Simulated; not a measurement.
## Relaxing SbI3

Method: DFT PBE, scalar-relativistic, plane waves, PAW. Cutoff 420 eV, Γ-centred k mesh, Gaussian smearing, no spin polarisation in the final step.

A relaxed cell is given with its space group left out.

```
CELL_PARAMETERS angstrom
3.83898 2.21644 7.59533
-3.83898 2.21644 7.59533
0.00000 -4.43288 7.59533
ATOMIC_POSITIONS crystal
Sb 0.83283 0.83283 0.83283
Sb 0.16717 0.16717 0.16717
I 0.22555 0.93243 0.57701
I 0.93243 0.57701 0.22555
I 0.57701 0.22555 0.93243
I 0.77445 0.06757 0.42299
I 0.06757 0.42299 0.77445
I 0.42299 0.77445 0.06757
```

The zero of energy is the elements' standard structures at the same level; no fitted shifts are applied.

Question: What space group does it have?

Answer: R-3 (No. 148). Conventional cell: a = 7.678 Å, c = 22.786 Å. Sb is coordinated by 6 I at 3.05–3.07 Å; I has 2 Sb at 3.05–3.07 Å.

Question: What is its formation energy per atom?

Answer: -0.365 eV/atom.

Question: Is it a metal?

Answer: No, the gap on the 6×6×6 mesh is 2.14 eV.

The final run used a 6×6×6 mesh on its 8-atom cell and 0.02 eV smearing. No dispersion correction is applied, so the spacing between layers, chains or molecules is poorly fixed, and with it the volume and density. Spin–orbit coupling is left out.

Cost: 3 runs of about 18 core-minutes in all, on Arm Neoverse V1 (shared hosts).